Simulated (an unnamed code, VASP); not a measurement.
# HCl: VASP beside the unnamed code

```
H Cl
1.0
     0.00000    2.73750    2.73750
     2.73750    0.00000    2.73750
     2.73750    2.73750    0.00000
H Cl
1 1
Direct
  0.00000 0.00000 0.00000
  0.50000 0.50000 0.50000
```

The real solid is made of molecules; this cell is a model form.

Alike in both runs: task single point; functional PBE; dispersion D3(BJ); k mesh 16 × 16 × 16; occupations gaussian, width 0.15 eV; no spin polarisation.

|  | VASP | unnamed code |
| --- | --- | --- |
| version | VASP 6.6.1 | unnamed code |
| potentials or method | VASP PAW PBE potentials, release 64 (H, Cl) | scalar-relativistic, plane waves, PAW |
| plane-wave cutoff (eV) | 520 | 420 |
| valence electrons in the cell | 8 | 8 |

```csv
,VASP,unnamed code,unnamed code less VASP
gap on the k mesh at the Fermi level (eV),none,none,-
pressure (GPa),-9.8,-9.8,+0.05
```

A gap of «none» marks a metal or a gap that the smearing closes.

Caveats: pairwise dispersion overbinds metals, which lowers pressure and volume.

How long it took:

|  | VASP | unnamed code |
| --- | --- | --- |
| wall time | not given | 2.3 s |
| run on | 1 core | 1 thread |
| processor | Intel Xeon 6975P-C (Granite Rapids) | not recorded |
| launch command | `mpirun -np 1 vasp_std > vasp.out` | `dft run input.yaml --threads 1 --pin off --max-ram 1228MiB --backend cpu --events-out ev --progress --plain --runs-dir out` |

Each run was timed once on a host shared with other jobs, which can slow it. A run may also have computed things that aren't shown. The unnamed code was a development build. These times show the scale of the cost.
